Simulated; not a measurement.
Crystal: TaRu.

```
Ta Ru
1.0
     3.05300    0.00000    0.00000
     0.00000    3.05300    0.00000
     0.00000    0.00000    3.38900
Ta Ru
1 1
Cartesian
  1.5265 1.5265 1.6945
  0.0000 0.0000 0.0000
```

A run of the program on this cell left the log below. Logs are shortened: lines on timing, memory, paths and dates and some standing lists are left out, and cuts for length are marked.

```text
Warning: RAYON_NUM_THREADS=1 ignored (pool sized by the plan → 1); use --threads N
LAPW: plane waves up to 8.488 Å⁻¹, error target 1.0e-3 eV per atom; small_component_spin mean_spin; Ru in spheres of 1.339 Å, 26 of its electrons in bands, Dirac shells []; Ta in spheres of 1.405 Å, 43 of its electrons in bands, Dirac shells [] (how accurate: hamiltonian.pseudopotentials.lapw.basis_error, Limitations)
Engine: dft, aarch64-unknown-linux-gnu
Pseudopotentials: kind: all_electron
Pseudopotential: Ta, LAPW, valence charge 43, lapw/all_electron/scalar/gaussian/Ta, Koelling and Harmon's equation, gaussian nucleus
Pseudopotential: Ru, LAPW, valence charge 26, lapw/all_electron/scalar/gaussian/Ru, Koelling and Harmon's equation, gaussian nucleus
Functional definition: PBE
  parameter kappa = 0.804
  parameter beta = 0.06672455060314922
  exchange = pbe_x(kappa = kappa, mu = beta*pi^2/3)
  correlation = pbe_c(beta = beta)
Crystal: 2 atoms, lattice volume = 31.588 Å³
Basis set: ecut = 274.51454254926375 eV, 329 PW (Γ), exchange–correlation at level 2
Bands: 42, of which v1, the nominal top of the filled ones, is band 35 counted from 1 (34 counted from 0)
Symmetry: 16 space group operations
Space group: P4/mmm (ITA 123), of the structure as read, at distance tolerance 3.2e-5 Å
k-points: 75 of 648
[... 20 lines left out ...]
SCF iter  12: F=-547864.891370 eV  HF=-547864.891370 eV  |F-HF|=5.15e-8  |Δ(HF+E_count)|=   9.52e-8  Δρ=9.70e-6  dr2=5.24e-8  ethr=1.06e-9  ⟨swp⟩=2.0  Hψ=9285  notcnv=0
SCF 1 converged in 12 iterations: F = -547864.891370 eV  dr2 = 5.24e-8
SCF converged after 12 iterations
Free energy (F): -547864.891370 eV
Harris-Foulkes:  -547864.891370 eV  (|F-HF|=5.15e-8)
Internal energy: -547864.887737 eV  (E = F + TS)
E sigma→0 (E₀):  -547864.889554 eV
Entropy (-TS):   -0.003633 eV (-1.817 meV/atom)
Fermi energy:    25.981421 eV
--- Per-component energies (eV) ---
  E_band       = -6531.995062
  E_kinetic    = 602149.695326
  E_xc         = -12265.381348
  E_electrostatic = -1137749.201715  (all electrons and nuclei)
  E_smearing   = -0.003633  (= −TS)
  E_closure    = 0.000000  (closes the sum)
  E_atoms      = -547845.313447  (free atoms, spherical and without spin; not in F)
  Σ components = -547864.891370   (vs F -547864.891370, Δ=0.00e0)
  Basis errors (estimates in eV, not in F): energy 2.6e-4 per atom: plane waves 2.2e-4 (1.1e-4 summed), levels above the bands 0.0e0, relativity 6.3e-8, radial functions 4.1e-5, core shells 9.7e-7; eigenvalues (radial functions only) 4.3e-6; not estimated: angular momenta, meshes, grids; target (lapw.basis_error) 1.0e-3; muffin-tin radii Ru 1.339 Å, Ta 1.405 Å
--- Forces (eV/Å), atoms counted from 1 ---
  atom   1  Ta     0.00000000    -0.00000000     0.00000000
  atom   2  Ru    -0.00000000     0.00000000     0.00000000
  max |Σ_I F_I| component: 2.56e-30 eV/Å
--- Stress (GPa, compression-positive) ---
        3.014551       0.000000       0.000000
        0.000000       3.014551       0.000000
        0.000000       0.000000       4.100774
  P = ⅓ Tr σ = 3.3766 GPa (33.766 kbar)
--- Band table (eV; the first three rows and the last of 75) ---
  k-point 0: bands = ["-369.8366", "-369.8366", "-369.8358", "-243.8275", "-243.8197", "-243.7974", "-243.7974", "-243.7734", "-191.4031", "-191.3950", "-191.3924", "-191.3833", "-191.3833", "-47.0137", "-42.4631", "-17.0192", "-16.9684", "-16.9684", "-8.8925", "-8.7570", "-8.7570", "5.7184", "5.7192", "5.7192", "5.7282", "5.7353", "5.7353", "5.7375", "17.2711", "20.0794", "20.3037", "23.5645", "23.5645", "24.4151", "26.3831", "27.7202", "30.2646", "30.3683", "30.3683", "32.4213", "35.2324", "35.2324"]
  k-point 1: bands = ["-369.8366", "-369.8366", "-369.8358", "-243.8275", "-243.8197", "-243.7974", "-243.7974", "-243.7734", "-191.4031", "-191.3950", "-191.3924", "-191.3833", "-191.3833", "-47.0130", "-42.4630", "-17.0241", "-16.9666", "-16.9666", "-8.9218", "-8.7587", "-8.7587", "5.7166", "5.7195", "5.7195", "5.7275", "5.7356", "5.7356", "5.7371", "17.5717", "20.2831", "20.4538", "23.6105", "23.6105", "24.4969", "26.0296", "27.6697", "29.5919", "29.5919", "30.0899", "31.6043", "36.3419", "36.3419"]
  k-point 2: bands = ["-369.8366", "-369.8366", "-369.8358", "-243.8275", "-243.8197", "-243.7974", "-243.7974", "-243.7734", "-191.4031", "-191.3950", "-191.3924", "-191.3833", "-191.3833", "-47.0112", "-42.4627", "-17.0358", "-16.9625", "-16.9625", "-8.9922", "-8.7627", "-8.7627", "5.7123", "5.7199", "5.7199", "5.7260", "5.7361", "5.7366", "5.7366", "18.4123", "20.7837", "20.8908", "23.7541", "23.7541", "24.7132", "25.1426", "27.3425", "28.2586", "28.2586", "29.6577", "30.1225", "38.6472", "38.6472"]
  k-point 74: bands = ["-369.8366", "-369.8366", "-369.8358", "-243.8275", "-243.8197", "-243.7974", "-243.7974", "-243.7734", "-191.4031", "-191.3950", "-191.3924", "-191.3833", "-191.3833", "-46.9861", "-42.4191", "-17.0977", "-17.0963", "-17.0275", "-9.1523", "-9.1494", "-8.9979", "5.7151", "5.7152", "5.7207", "5.7267", "5.7307", "5.7309", "5.7492", "22.0670", "22.2501", "22.5004", "22.9776", "23.2890", "23.3193", "25.5530", "26.3212", "29.6386", "30.7007", "33.7968", "33.8196", "35.6262", "35.9356"]
```

Q: Write the input and the command behind it.

A: Single point with PBE, no spin polarisation. The files as run (others can give the same):

input.yaml
```yaml
crystal:
  lattice:
    - [3.053, 0.0, 0.0]
    - [0.0, 3.053, 0.0]
    - [0.0, 0.0, 3.389]
  atoms:
    - { symbol: Ta, position: [0.5, 0.5, 0.5] }
    - { symbol: Ru, position: [0.0, 0.0, 0.0] }
kpoints:
  mp_grid: { grid: [9, 9, 8] }
scf:
  occupations: { method: gaussian, width: 0.05 }
hamiltonian:
  xc: pbe
  pseudopotentials: { kind: all_electron, lapw: { basis_error: 0.001 } }
output:
  forces: true
  stress: true
  eigenvalues: true
```

Potentials or basis: all-electron LAPW, scalar-relativistic.
The run is started by
```sh
$ dft run input.yaml --threads 1 --pin off --max-ram 3072MiB --backend cpu --events-out ev --progress --plain --runs-dir out
```

Run time: the PBE single point behind this (2 atoms in its input) needed 46 s on one thread of Arm Neoverse V1, with a peak memory of 0.47 GiB. The host was shared, and the program was a development build.
